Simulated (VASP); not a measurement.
# BeSe under changes of volume

One of the cells (16.616 Å³/atom); the others are scaled copies at fixed shape and fractional positions:

```
Se Be
1.0
     0.00000    2.55179    2.55179
     2.55179    0.00000    2.55179
     2.55179    2.55179    0.00000
Se Be
1 1
Direct
  0.75000 0.75000 0.75000
  0.00000 0.00000 0.00000
```

```yaml
Program: VASP 6.6.1
Functional: PBEsol
Potentials_or_basis: VASP PAW PBE potentials, release 64 (Se, Be)
Cutoff: 520 eV
k_mesh: 9 × 9 × 9
Occupations: fermi-dirac, width 0.05 eV
Spin: no spin polarisation
```

```csv
volume (Å³/atom),energy over the lowest point (meV/atom),pressure (GPa),gap on the mesh (eV)
15.313,44.92,9.7,2.31
15.639,?,?,?
15.965,14.94,5.2,2.41
16.616,1.46,1.5,2.50
16.942,0.00,-0.1,2.54
17.268,1.63,-1.5,2.58
```

Question: What does the run at 15.639 Å³/atom give?

Answer: Energy over the lowest point 27.67 meV/atom; pressure 7.3 GPa; gap on the mesh 2.36 eV.

Worked out: A Birch-Murnaghan fit of order 3 (a polynomial in V^(-2/3)) to the other rows has its minimum at 16.93 Å³/atom with B0 = V·E''(V) = 80 GPa and B' = 3.8. It gives 27.67 meV/atom at 15.639 Å³/atom, against the run's 27.67, and -dE/dV = 7.3 GPa, against 7.3. A straight line through the other rows of the gap, of slope 2.25 eV per unit of ln V, gives 2.36 eV, against the run's 2.36.

Energies are extrapolated to zero smearing.

Caveats: the PAW data sets were made with another functional, which shifts forces and pressure a little; an odd mesh through Γ misses points on the zone boundary, where band edges often lie. Spin-orbit coupling on Se is left out.

Cost: 6 timed runs behind this (PBEsol equation of state; inputs of 2 atoms) needed 10 to 13 s of wall time each (median 13 s), on one MPI rank of AMD EPYC 7R13 (Zen 3). Launch command: `mpirun -np 1 vasp_std > vasp.out`. The hosts were shared with other jobs.
